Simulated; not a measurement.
The system is BW2.

```
CELL_PARAMETERS angstrom
-2.78400 2.78400 2.37200
2.78400 -2.78400 2.37200
2.78400 2.78400 -2.37200
ATOMIC_POSITIONS crystal
W 0.83080 0.66920 0.50000
W 0.33080 0.83080 0.16160
W 0.16920 0.33080 0.50000
W 0.66920 0.16920 0.83840
B 0.75000 0.75000 0.00000
B 0.25000 0.25000 0.00000
```

Base run:

| Quantity | Value |
| --- | --- |
| Program | unnamed code |
| Functional | PBE |
| Potentials or basis | built-in PAW |
| Cutoff | 420 eV (not typed: the program's choice for these potentials) |
| k mesh | 5 × 5 × 5 |
| Occupations | fermi-dirac, width 0.05 eV |
| Spin | no spin polarisation |

Its results: band gap on the k mesh none (metal or under the smearing width); pressure 4.8 GPa; largest force 0.146 eV/Å.

Task: After a change of settings the same cell gave: band gap on the k mesh none (metal or under the smearing width); pressure 15.4 GPa; largest force 0.087 eV/Å. Which change was it?
A. functional from PBE to revPBE
B. functional from PBE to LDA
C. functional from PBE to BLYP
D. functional from PBE to PBEsol

Result: C.

BLYP binds less tightly than PBE, so the same cell stands under more pressure.

Caveats: spin-orbit coupling is left out, which moves the levels of the heavy elements; the PAW data sets come from PBE, with cores solved anew for the run's functional, which leaves a small shift of forces and pressure (some runs).

Cost: 7 timed runs behind this (inputs of 6 atoms) took 11 to 25 s of wall time each (median 12 s), on 2 threads of Arm Neoverse N1. For example: PBE band structure, 11 s; PBEsol band structure, 12 s; BLYP band structure, 12 s; LDA band structure, 19 s; revPBE band structure, 19 s. The times give a sense of scale, and aren't a controlled comparison. The hosts were shared, and the program was a development build.
